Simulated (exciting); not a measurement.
# NbB2: single point with PBEsol

NbB2:

```
CELL_PARAMETERS angstrom
3.08600 0.00000 0.00000
-1.54300 2.67255 0.00000
0.00000 0.00000 3.30600
ATOMIC_POSITIONS crystal
Nb 0.00000 0.00000 0.00000
B 0.66667 0.33333 0.50000
B 0.33333 0.66667 0.50000
```

```
Program             : exciting sodium
Task                : single point
Functional          : PBEsol
Potentials or basis : all-electron LAPW+lo, shipped species files, valence relativity iora*
rgkmax              : 7
k mesh              : 10 × 10 × 8
Occupations         : fermi-dirac, width 0.05 eV
Spin                : no spin polarisation
```

```
Band gap on the k mesh                            : none (metal or under the smearing width)
All electrons inside the program's atomic spheres : Nb 38.53; B 3.25 (radii Nb 2.3, B 1.45 bohr)
```

Levels at points of the mesh, in eV from the Fermi level:
```
           k point  band 7  band 8  band 9  band 10  band 11  band 12
(0.00, 0.00, 0.00)   -4.31   -4.31   -3.13     1.31     1.31     3.22
(0.50, 0.00, 0.00)   -5.25   -4.50   -4.22     0.36     1.78     2.68
(0.00, 0.00, 0.50)   -1.93   -1.93   -1.75    -1.75    -1.16    -1.16
(0.50, 0.00, 0.50)   -6.27   -5.84   -3.36     2.20     3.05     3.65
```

It took 8.7 min on 1 thread of Arm Neoverse V1, with other jobs on the host, peak memory 0.15 GiB.

Caveat: the log's total energy holds no entropy term; the free energy is that total less TS from the occupations.
